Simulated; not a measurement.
SiC (Moissanite 3C):

```xyz
2
Lattice="0.0000 2.1790 2.1790 2.1790 0.0000 2.1790 2.1790 2.1790 0.0000" Properties=species:S:1:pos:R:3 pbc="T T T"
Si    0.0000    0.0000    0.0000
C     3.2685    3.2685    3.2685
```

```yaml
Program: an electronic-structure code
Task: relaxation of cell and atoms
Functional: RPBE
Dispersion: D3(BJ)
Potentials_or_basis: built-in PAW
Cutoff: "420 eV (not typed: the program's choice for these potentials)"
k_mesh: 10 × 10 × 10
Occupations: fermi-dirac, width 0.05 eV
Spin: no spin polarisation
```

At the start: volume 10.35 Å³/atom.

Where does the relaxation end?

It ends after 7 steps and the volume is 9.63 Å³/atom (-7.0 %); space group F-43m (No. 216, to 0.05 Å).

The path:
| step | energy change (eV) | largest force (eV/Å) | volume (Å³) |
| --- | --- | --- | --- |
| 1 | 0.0000 | 0.0000 | 20.69 |
| 2 | -0.0578 | 0.0000 | 19.93 |
| 3 | -0.0759 | 0.0000 | 19.19 |
| 4 | -0.0760 | 0.0000 | 19.27 |
| 5 | -0.0744 | 0.0000 | 19.27 |
| 6 | -0.0745 | 0.0000 | 19.25 |
| 7 | -0.0745 | 0.0000 | 19.25 |

Final structure:
```
Si C
1.0
     0.00000    2.12720    2.12720
     2.12720    0.00000    2.12720
     2.12720    2.12720    0.00000
Si C
1 1
Cartesian
  0.0000 0.0000 0.0000
  3.1908 3.1908 3.1908
```

Caveat: the plane-wave basis is chosen anew once the cell has moved, so the energies of steps on either side of that aren't comparable; the PAW data sets come from PBE, with cores solved anew for the run's functional, which leaves a small shift of forces and pressure.

Cost: the RPBE+D3(BJ) cell relaxation behind this (2 atoms in its input) took 6.4 s on 2 threads of Intel Xeon at 2.7 GHz, with a peak memory of 0.31 GiB. The command was `dft run input.yaml --threads 2 --pin off --max-ram 5632MiB --backend cpu --events-out ev --progress --plain --runs-dir out`. The host was shared, so the time is rough. The program was a development build.
